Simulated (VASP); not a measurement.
# AgI: core levels, initial state, 5 variants

AgI, F-43m (no. 216), 2 atoms in the cell. PBE, core levels, initial state; PAW potentials I, Ag (PBE set).

| Cell | Core level of Ag (eV) | Core level of I (eV) | Time (s) |
|---|---|---|---|
| as given | 354.05 | 600.24 | 8.3 |
| last atom moved along z (Å) = 0.01 | 354.05 | 600.25 | 20 |
| last atom moved along z (Å) = 0.02 | 354.06 | 600.25 | 17 |
| last atom moved along z (Å) = 0.05 | 354.08 | 600.27 | 19 |
| last atom moved along z (Å) = 0.1 | 354.11 | 600.29 | 22 |

Limits: Levels are depths of I 3d, Ag 3d below the valence top.

## Input of the first row

INCAR:
```
ALGO = Normal
EDIFF = 1E-7
ENCUT = 400
GGA = PE
ICORELEVEL = 1
ISMEAR = 0
KPAR = 2
LASPH = T
LCHARG = F
LREAL = F
LWAVE = F
NELM = 120
PREC = Accurate
SIGMA = 0.02
```

KPOINTS:
```
k-points
0
Gamma
  7 7 7
```

POSCAR:
```
AgI
1.0
    0.0000000000      3.2365000000      3.2365000000
    3.2365000000      0.0000000000      3.2365000000
    3.2365000000      3.2365000000      0.0000000000
I Ag
1 1
Direct
    0.7500000000      0.7500000000      0.7500000000
    0.0000000000      0.0000000000      0.0000000000
```

Commands:
```
cat potpaw_PBE.64/I/POTCAR potpaw_PBE.64/Ag/POTCAR > POTCAR
mpirun -np 2 vasp_std > vasp.out
```

VASP 6.6.1 took 8.3 s on 2 cores (Intel Xeon Platinum 8259CL @ 2.50GHz (Skylake/Cascade Lake)), a shared host.
